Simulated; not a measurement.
# Cohesion in the molecular crystal PF5

The calculation used DFT PBE+D3(BJ), scalar-relativistic, plane waves, PAW.

Cutoff 420 eV; k points 6×6×4 on the computed 12-atom cell (Γ-centred); Gaussian smearing, width 0.02 eV; no spin polarisation.

The relaxed primitive cell holds 2 PF5 (symmetry kept; residual pressure 0.01 GPa). Each molecule is also computed alone in a box with 9 Å or more between images, first as cut from the crystal, then relaxed.

```xyz
12
Lattice="5.6729 0.0000 0.0000 -2.8364 4.9129 0.0000 0.0000 0.0000 6.2592" Properties=species:S:1:pos:R:3 pbc="T T T"
P     2.8364    1.6376    4.6944
P     0.0000    3.2753    1.5648
F     2.8364    3.1941    4.6944
F    -1.3480    4.0535    1.5648
F     0.0000    3.2753    3.1723
F     2.8364    1.6376    0.0427
F     2.8364    1.6376    3.0869
F     0.0000    3.2753    6.2165
F     0.0000    1.7187    1.5648
F     4.1844    0.8594    4.6944
F     1.4885    0.8594    4.6944
F     1.3480    4.0535    1.5648
```

**Question.** How strongly is the crystal bound?

**Answer.** -0.311 eV (-30.0 kJ/mol) a molecule against the relaxed free molecules, without zero-point or thermal terms. Free molecules keep the site symmetry that they have in the crystal, and one conformer stands for all of a formula. The molecules are strained by 0.003 eV each in the crystal, which takes 87.2 Å³ a molecule. The gap on the mesh is 7.24 eV in the crystal and 8.31 eV between the free molecule's highest filled and lowest empty level.

Wall-clock times, where recorded: PBE+D3(BJ) single point (6 atoms), 2.8 s; PBE+D3(BJ) relaxation (6 atoms), 9.8 s; PBE+D3(BJ) cell relaxation (12 atoms), 26 s. They ran on 2 threads of Intel Xeon Platinum 8488C (Sapphire Rapids). The times give a sense of scale, and aren't a controlled comparison. The hosts were shared, so the times are rough. The program was a development build.
